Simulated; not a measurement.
**How much do the gradients of BH6N depend on the method?**

Cell: a computed structure from the Materials Project (it need not be an observed phase), atoms as given.

```cif
data_BH6N
_symmetry_space_group_name_H-M 'Cmc2_1'
_symmetry_Int_Tables_number 36
_cell_length_a 6.0401
_cell_length_b 6.5148
_cell_length_c 6.0556
_cell_angle_alpha 90.000
_cell_angle_beta 90.000
_cell_angle_gamma 90.000
loop_
_atom_site_label
_atom_site_type_symbol
_atom_site_symmetry_multiplicity
_atom_site_Wyckoff_symbol
_atom_site_fract_x
_atom_site_fract_y
_atom_site_fract_z
B B 4 a 0.5000 0.6526 0.2906
H3 H 4 a 0.5000 0.6864 0.9333
H5 H 8 b 0.6374 0.8752 0.0517
H9 H 4 a 0.5000 0.7670 0.4502
H11 H 8 b 0.1657 0.0440 0.2905
N N 4 a 0.5000 0.7834 0.0684
```

One atom of each set is listed; the run and its k-mesh use a cell of 16 atoms with edges of 4.44, 4.44, 6.06 Å.

First run. All values are calculated (DFT, PBE, plane waves and PAW, scalar-relativistic, 420 eV cutoff, Γ-centred 7×7×5 k-points, Fermi–Dirac smearing 0.05 eV), not measured.

```csv
site,V_zz (10²¹ V/m²),η
B,1.47,0.15
H3,3.02,0.03
H5,3.21,0.03
H9,1.80,0.05
H11,1.75,0.07
N,-2.54,0.07
```

Second run. The same atoms and settings, except that the functional is r2SCAN and the cutoff is 500 eV.

Q: Given the first result, estimate the second.

A: 

```csv
site,V_zz,η,change of V_zz
B,1.45,0.15,-0.02
H3,2.95,0.03,-0.07
H5,3.14,0.03,-0.07
H9,1.80,0.06,0.00
H11,1.75,0.07,0.00
N,-2.72,0.05,-0.18
```

The largest change of V_zz is on N, from -2.54 to -2.72. In per cent, |V_zz| changes by -1 on B, -2 to 0 on H, +7 on N (all sites that start above 0.5).

The lattice is static: at room temperature NH₃ may turn and average the couplings of its hydrogen.
For the second run: The largest force is 0.5 eV/Å, so the atoms aren't at the calculated equilibrium and relaxing them would move these values.

Of two timed runs behind this (inputs of 16 atoms), the shorter took 16 s of wall time and the longer 36 s, on one thread of Intel Xeon Platinum 8375C (Ice Lake). Launch command: `dft run input.yaml --threads 1 --pin off --max-ram 2560MiB --backend cpu --events-out ev --progress --plain --runs-dir out`. The hosts were shared, so the times are rough. The program was a development build.
